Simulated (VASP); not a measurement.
# SiC (Moissanite 3C) (F-43m) in VASP: notebook, part 2 of 2

VASP 6.6.1.

## Step 3: Born charges and dielectric tensor, PBE

File INCAR:

```
ALGO     = Fast           # electronic algorithm
EDIFF    = 1E-8           # SCF threshold, eV
ENCUT    = 520            # plane-wave cutoff, eV
GGA      = PE             # functional
IBRION   = 8              # ionic algorithm
ISIF     = 2              # what is computed and relaxed
ISMEAR   = -1             # smearing method
LASPH    = True           # aspherical terms in the spheres
LCHARG   = False          # write CHGCAR
LEPSILON = True           # dielectric tensor by DFPT
LREAL    = False          # projectors in reciprocal space
LWAVE    = False          # write WAVECAR
NELM     = 60             # most SCF steps
PREC     = Accurate       # precision mode
SIGMA    = 0.05           # smearing width, eV
```

File KPOINTS:

```
k-points
0
Gamma
  10 10 10
```

File POSCAR:

```
SiC
1.0
    0.0000000000      2.1790000000      2.1790000000
    2.1790000000      0.0000000000      2.1790000000
    2.1790000000      2.1790000000      0.0000000000
Si C
1 1
Direct
    0.0000000000      0.0000000000      0.0000000000
    0.7500000000      0.7500000000      0.7500000000
```

Potentials or basis: VASP PAW PBE potentials, release 64 (Si, C).

Started as:

```console
$ cat potpaw_PBE.64/Si/POTCAR potpaw_PBE.64/C/POTCAR > POTCAR
$ mpirun -np 1 vasp_std > vasp.out
```

OUTCAR:

```text
EDIFF = 1E-8
   ENCUT = 520
   GGA = PE
   IBRION = 8
   ISIF = 2
   ISMEAR = -1
   LASPH = True
   LEPSILON = True
   LREAL = False
   NELM = 60
   PREC = Accurate

 ion  position               nearest neighbor table
   1  0.000  0.000  0.000-   2 1.89   2 1.89   2 1.89   2 1.89
   2  0.750  0.750  0.750-   1 1.89   1 1.89   1 1.89   1 1.89

  LATTYP: Found a face centered cubic cell.
 ALAT       =     4.3580000000

  Lattice vectors:

 A1 = (   0.0000000000,   2.1790000000,   2.1790000000)
 A2 = (   2.1790000000,   0.0000000000,   2.1790000000)
 A3 = (   2.1790000000,   2.1790000000,   0.0000000000)

Analysis of symmetry for initial positions (statically):
=====================================================================
 Subroutine PRICEL returns:
 Original cell was already a primitive cell.

 Routine SETGRP: Setting up the symmetry group for a
 face centered cubic supercell.

 Subroutine GETGRP returns: Found 24 space group operations
 (whereof 24 operations were pure point group operations)
 out of a pool of 48 trial point group operations.

The static configuration has the point symmetry T_d .

Analysis of symmetry for dynamics (positions and initial velocities):
=====================================================================
 Subroutine PRICEL returns:
 Original cell was already a primitive cell.

 Routine SETGRP: Setting up the symmetry group for a
 face centered cubic supercell.

 Subroutine GETGRP returns: Found 24 space group operations
 (whereof 24 operations were pure point group operations)
[... 523 lines left out ...]
          XX          YY          ZZ          XY          YZ          ZX
  --------------------------------------------------------------------------------
  x     0.00000     0.00000     0.00000     0.00000     0.99077     0.00000
  y     0.00000    -0.00000     0.00000     0.00000     0.00000     0.99077
  z     0.00000    -0.00000    -0.00000     0.99077     0.00000     0.00000

 BORN EFFECTIVE CHARGES (including local field effects) (in |e|, cummulative output)
 ---------------------------------------------------------------------------------
 ion    1
    1     2.69630     0.00000     0.00000
    2     0.00000     2.69630     0.00000
    3     0.00000     0.00000     2.69630
 ion    2
    1    -2.69630     0.00000     0.00000
    2    -0.00000    -2.69630     0.00000
    3    -0.00000    -0.00000    -2.69630

 INTERNAL STRAIN TENSOR FOR ION    2 for displacements in x,y,z  (eV/Angst):
          X           Y           Z          XY          YZ          ZX
  --------------------------------------------------------------------------------
  x    -0.00000     0.00000     0.00000     0.00000     8.28099     0.00000
  y     0.00000     0.00000     0.00000     0.00000     0.00000     8.28099
  z     0.00000     0.00000    -0.00000     8.28099     0.00000     0.00000

 SECOND DERIVATIVES (NOT SYMMETRIZED)
 ------------------------------------
               1X          1Y          1Z          2X          2Y          2Z
  1X   -19.204969    0.000000    0.000000   19.204969    0.000000    0.000000
  1Y     0.000000  -19.204969    0.000000    0.000000   19.204969    0.000000
  1Z     0.000000    0.000000  -19.204969    0.000000    0.000000   19.204969
  2X    19.203864    0.000000    0.000000  -19.203864    0.000000    0.000000
  2Y     0.000000   19.203864    0.000000    0.000000  -19.203864    0.000000
  2Z     0.000000    0.000000   19.203864    0.000000    0.000000  -19.203864

 Eigenvectors and eigenvalues of the dynamical matrix
 ----------------------------------------------------

   1 f  =   23.619598 THz   148.406314 2PiTHz  787.864999 cm-1    97.682766 meV
             X         Y         Z           dx          dy          dz
      0.000000  0.000000  0.000000    -0.000000   -0.547328    0.000000
      3.268500  3.268500  3.268500     0.000000    0.836918    0.000000
[... 21 lines left out ...]
   6 f/i=    0.000311 THz     0.001955 2PiTHz    0.010378 cm-1     0.001287 meV
             X         Y         Z           dx          dy          dz
      0.000000  0.000000  0.000000    -0.015394    0.341879   -0.763750
      3.268500  3.268500  3.268500    -0.010067    0.223582   -0.499478

--------------------------------------------------------------------------------------------------------

 MACROSCOPIC STATIC DIELECTRIC TENSOR IONIC CONTRIBUTION
 ------------------------------------------------------
           3.310535     0.000000     0.000000
           0.000000     3.310535     0.000000
           0.000000     0.000000     3.310535
 ------------------------------------------------------

 ELASTIC MODULI CONTR FROM IONIC RELAXATION (kBar)
 Direction    XX          YY          ZZ          XY          YZ          ZX
 --------------------------------------------------------------------------------
 XX          -0.0000      0.0000      0.0000      0.0000      0.0000      0.0000
 YY           0.0000     -0.0000      0.0000      0.0000      0.0000     -0.0000
 ZZ           0.0000      0.0000     -0.0000      0.0000      0.0000      0.0000
 XY           0.0000      0.0000      0.0000   -253.6559      0.0000      0.0000
 YZ           0.0000      0.0000      0.0000      0.0000   -253.6559      0.0000
 ZX           0.0000     -0.0000      0.0000      0.0000      0.0000   -253.6559
 --------------------------------------------------------------------------------

 PIEZOELECTRIC TENSOR IONIC CONTR  for field in x, y, z        (C/m^2)
          XX          YY          ZZ          XY          YZ          ZX
  --------------------------------------------------------------------------------
  x     0.00000     0.00000     0.00000     0.00000    -0.86227     0.00000
  y     0.00000    -0.00000     0.00000     0.00000    -0.00000    -0.86227
  z     0.00000    -0.00000     0.00000    -0.86227    -0.00000    -0.00000
```

stdout:

```text
POSCAR found type information on POSCAR SiC
 POSCAR found :  2 types and       2 ions
 scaLAPACK will be used
 LDA part: xc-table for (Slater+PW92), standard interpolation
 POSCAR, INCAR and KPOINTS ok, starting setup
 FFT: planning ... GRIDC
 FFT: planning ... GRID_SOFT
 FFT: planning ... GRID
 WAVECAR not read
 entering main loop
[... 23 lines left out ...]
  Direction:   3
 dielectric tensor                  component  3 :     1.072     1.508     6.999
 Linear response DOF=           2
 Linear response progress:
 first order change of Fermi-energy  -0.35436E-03
 force on displaced ion       1 direction 1 : -19.205  -0.000  -0.000
 Born effective charge ion    1 direction 1 :   2.692   0.000   0.000
 Linear response progress:
 first order change of Fermi-energy   0.47518E-02
 force on displaced ion       2 direction 1 : -19.204   0.000   0.000
 Born effective charge ion    2 direction 1 :  -2.700   0.000   0.000
 Born effective charges drift removed
 Linear response finished
```

Hardware: 1 thread of Intel Xeon Platinum 8375C at 2.90GHz (Ice Lake), shared host.

Results:

```
Band gap on the k mesh                                  : 1.36 eV, indirect (least direct gap 4.54 eV)
Electronic dielectric tensor (diagonal)                 : 7.00
Born charges (mean of the diagonal)                     : Si +2.70; C -2.70 e
Highest phonon frequency at Γ, LO-TO splitting left out : 788 cm⁻¹
```

Levels at points of the mesh, in eV from the valence-band top:
| k point | band 2 | band 3 | band 4 | band 5 | band 6 | band 7 |
| --- | --- | --- | --- | --- | --- | --- |
| (0.00, 0.00, 0.00) | 0.00 | 0.00 | 0.00 | 6.23 | 7.31 | 7.31 |
| (0.50, 0.00, 0.00) | -8.53 | -1.05 | -1.05 | 5.43 | 7.23 | 7.23 |
| (0.50, 0.50, 0.00) | -7.79 | -3.18 | -3.18 | 1.36 | 4.32 | 14.04 |

Phonon frequencies in cm⁻¹ (negative: imaginary):
| q point | frequencies |
| --- | --- |
| (0.000, 0.000, 0.000) | 0 0 0 788 788 788 |

Electronic dielectric tensor:
```
7.00 0.00 0.00
0.00 7.00 0.00
0.00 0.00 7.00
```

Born effective charge tensors (e):
atom 1, Si
```
2.70 0.00 0.00
0.00 2.70 0.00
0.00 0.00 2.70
```
atom 2, C
```
-2.70  0.00  0.00
 0.00 -2.70  0.00
 0.00  0.00 -2.70
```

## Step 4: How close it comes

Step 3. Measured gap of SiC: 2.4 eV (indirect; quoted in “Insight into the structural, elastic and electronic properties of a new orthorhombic 6O-SiC polytype”, 2020, pmc:7200658). This calculation gives 1.36 eV (-1.04 eV). The value is that of PBE on a finite k mesh, which can miss the band edges, without temperature or zero-point motion. Semilocal functionals fall short of measured gaps as a rule. Against the measured high-frequency dielectric constant of SiC, 6.49 (quoted in “Infrared properties of SiC particles”, 1999, arxiv:astro-ph/9903031), the calculated 7.00 is off by +7.9 %.
